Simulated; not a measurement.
This Ni₃Sn structure is the end of a relaxation. It was relaxed at this level from a cell as deposited in COD.

All numbers below come from DFT PBE, scalar-relativistic, plane waves, PAW. Cutoff 420 eV, Γ-centred mesh, Gaussian smearing, no spin polarisation.

```
Ni Sn
1.0
     5.31367    0.00000    0.00000
    -2.65684    4.60178    0.00000
     0.00000    0.00000    4.25685
Ni Sn
6 2
Direct
  0.84047 0.68095 0.25000
  0.15953 0.84047 0.75000
  0.31905 0.15953 0.25000
  0.15953 0.31905 0.75000
  0.84047 0.15953 0.25000
  0.68095 0.84047 0.75000
  0.33333 0.66667 0.25000
  0.66667 0.33333 0.75000
```

The zero of energy is the elements' standard structures at the same level; no fitted shifts are applied. The references include grey tin.

(1) Find its symmetry and describe it.

(2) How far does it lie from the elements in energy?

(3) Is it a metal?

## Answers

(1) P6_3/mmc (No. 194), the Ni3Sn (D0_19) type. Conventional cell: a = 5.314 Å, c = 4.257 Å. Ni has 6 Ni at 2.54–2.59 Å, 4 Sn at 2.66 Å and 2 Ni at 2.77 Å; Sn is surrounded by 12 Ni at 2.66 Å.

(2) −0.17 eV/atom. It lies below the elements, which doesn't yet make it stable against other compounds or structures.

(3) Yes, bands cross the Fermi level on the 12×12×10 mesh.

The last run used a 12×12×10 mesh (in the run's order of axes) for its 8-atom cell and Gaussian smearing of 0.10 eV. Trial moments died out on the coarse mesh, so the last step has no spin; another magnetic start might hold. A structure relaxed within its symmetry needn't be a true minimum.

Wall times with 8 atoms in the input, where recorded: PBE single point, 4.2 s; PBE cell relaxation (2 runs), 16 to 37 s each. They ran on 4 threads of AMD EPYC 9R45 (Zen 5). Launch command: `dft run input.yaml --threads 4 --pin off --max-ram 8192MiB --backend cpu --events-out ev --progress --plain --runs-dir out`. The times give a sense of scale, and aren't a controlled comparison. The hosts were shared, so the times are rough. The program was a development build.
